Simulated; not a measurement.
Here is a calculation.

File input.yaml:

```yaml
crystal:
  lattice:
    - [4.61507137, 0.0, 0.0]
    - [0.0, 2.9551944, 0.0]
    - [0.0, 0.0, 4.947513]
  atoms:
    - { symbol: Au, position: [0.75, 0.5, 0.67588952] }
    - { symbol: Au, position: [0.25, 0.5, 0.32411048] }
    - { symbol: Ti, position: [0.75, 0.0, 0.17980949] }
    - { symbol: Ti, position: [0.25, 0.0, 0.82019051] }
hamiltonian:
  xc: pbesol
  pseudopotentials: { kind: paw }
kpoints:
  mp_grid: { grid: [6, 9, 6] }
scf:
  occupations: { method: fermi_dirac, width: 0.05 }
output:
  forces: true
  stress: true
  write_density: true
  write_potential: true
  elf: true
  volumetric_format: npy
relax:
  f_tol: 0.01
  max_steps: 40
  cell: { stress_tol: 0.05 }
```

Potentials or basis: built-in PAW.

Launch:

```console
$ dft run input.yaml --threads 2 --pin off --max-ram 5632MiB --backend cpu --events-out ev --progress --plain --runs-dir out
```

Question: What does it give for the band gap on the k mesh?

Answer: None (metal or under the smearing width).

Question: Estimate the relaxed cell.

Answer: a = 4.617 Å, b = 2.860 Å, c = 4.917 Å, α = 90.00°, β = 90.00°, γ = 90.00°.

Question: Predict the relaxed volume.

Answer: 16.23 Å³/atom.

Step by step:
| step | energy change (eV) | largest force (eV/Å) | volume (Å³) |
| --- | --- | --- | --- |
| 1 | 0.0000 | 0.3295 | 67.48 |
| 2 | -0.0753 | 0.0325 | 65.29 |
| 3 | -0.0775 | 0.0068 | 64.81 |
| 4 | -0.0777 | 0.0059 | 64.92 |
| 5 | -0.0772 | 0.0060 | 64.92 |

Caveat: the plane-wave basis is chosen anew once the cell has moved, so the energies of steps on either side of that aren't comparable; the PAW data sets come from PBE, with cores solved anew for the run's functional, which leaves a small shift of forces and pressure. The run has no spin-orbit coupling, so splittings on Au are missing.

The PBEsol cell relaxation behind this (4 atoms in its input) took 28 s of wall time on 2 threads of Intel Xeon Platinum 8259CL (Skylake/Cascade Lake), with a peak memory of 0.53 GiB. The host was shared, so the time is rough. The program was a development build.
